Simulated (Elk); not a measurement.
# CmAs (Fm-3m): Fourier components of the computed spin density

```
Cm As
1.0
     0.00000    2.95050    2.95050
     2.95050    0.00000    2.95050
     2.95050    2.95050    0.00000
Cm As
1 1
Direct
  0.50000 0.50000 0.50000
  0.00000 0.00000 0.00000
```

The geometry is a structure as deposited in COD, held fixed and not relaxed.

Functional, mesh and filling: LDA, 9×9×9 k mesh, Fermi–Dirac smearing of 0.03 eV. Elk is version 11.2.3 with local patches, all-electron APW+lo. Site moments are integrated in spheres about the atoms. Seed fields start moments on Cm1↑.

Site moments (μB): Cm1 6.78, As2 -0.06. Cell moment 6.94 μB.

F_M is the Fourier component of the spin density over the cell (no orbital part, no thermal factor), F_c that of the electron density; indices refer to the reciprocal vectors of the cell shown.

| h k l | equivalent reflections | sin θ/λ (1/Å) | size of F_M (μB/cell) | size of F_c (e/cell) |
| --- | --- | --- | --- | --- |
| 0 0 0 | 1 | 0.000 | 6.945 | 129.00 |
| 1 1 1 | 8 | 0.147 | 5.219 | 57.43 |
| 0 -1 -1 | 6 | 0.169 | 4.641 | 111.55 |
| 1 2 1 | 12 | 0.240 | 3.291 | 102.02 |
| 0 -1 -2 | 24 | 0.281 | 2.557 | ? |
| -2 0 0 | 8 | 0.294 | 2.360 | 95.33 |
| 2 2 0 | 6 | 0.339 | 1.696 | 90.32 |
| -3 -1 -1 | 24 | 0.369 | ? | 45.91 |
| -1 1 2 | 24 | 0.379 | 1.198 | 85.99 |
| 2 3 3 | 24 | 0.415 | 0.833 | 82.37 |
| 3 1 3 | 24 | 0.440 | 0.623 | 42.95 |
| 0 0 3 | 8 | 0.440 | 0.614 | 42.94 |
| 0 -2 2 | 12 | 0.479 | 0.359 | 76.49 |
| -4 -1 -2 | 48 | 0.501 | 0.243 | 40.82 |
| -1 3 0 | 24 | 0.508 | 0.209 | 74.03 |
| 3 3 0 | 6 | 0.508 | 0.226 | 74.04 |
| -4 -1 -3 | 24 | 0.536 | 0.108 | 71.80 |
| 4 1 0 | 24 | 0.556 | 0.037 | 39.17 |
| 4 2 0 | 24 | 0.562 | ? | 69.77 |
| 4 0 0 | 8 | 0.587 | 0.041 | 67.91 |
| 0 3 4 | 24 | 0.605 | 0.061 | 37.80 |
| -3 2 0 | 24 | 0.605 | 0.071 | 37.81 |
| 3 5 2 | 24 | 0.611 | 0.082 | 66.19 |
| -1 -5 -2 | 48 | 0.634 | 0.109 | 64.59 |
| 1 0 -4 | 24 | 0.651 | 0.119 | 36.64 |
| 4 -1 2 | 48 | 0.651 | 0.116 | 36.64 |

Problem. Fill in "size of F_c (e/cell)" for the row "0 -1 -2".

Solution. 50.48.

Problem. What belongs in the row "4 2 0", column "size of F_M (μB/cell)"?

Solution. 0.023.

Problem. Give the missing entry: row "-3 -1 -1", column "size of F_M (μB/cell)".

Solution. 1.293.

Problem. One atom carries nearly all of the moment. What form factor |F_M|/|F_M(000)| does (1 2 1) give?

Solution. 0.47 at sin θ/λ = 0.240 1/Å.

Elk makes no search for lower states. Without U a semilocal functional puts the f levels too near the Fermi level, which can change moments and the order of magnetic states; site and cell moments are spin moments. Spin–orbit coupling is left out although heavy atoms are present. With open f shells a run can end in a state that isn't the lowest. The state reached may lie above the lowest one, so it isn't offered as the ground state. None of this fixes the real material's magnetic order: only patterns that fit the cell were computed, at zero temperature, with a functional that can overstate moments.

Time and hardware: the Elk run behind this (2 atoms in its input) needed 39 s (wall time) on 2 threads of Intel Xeon 6975P-C (Granite Rapids). The command was `OMP_NUM_THREADS=2 elk`. The host was shared with other jobs.
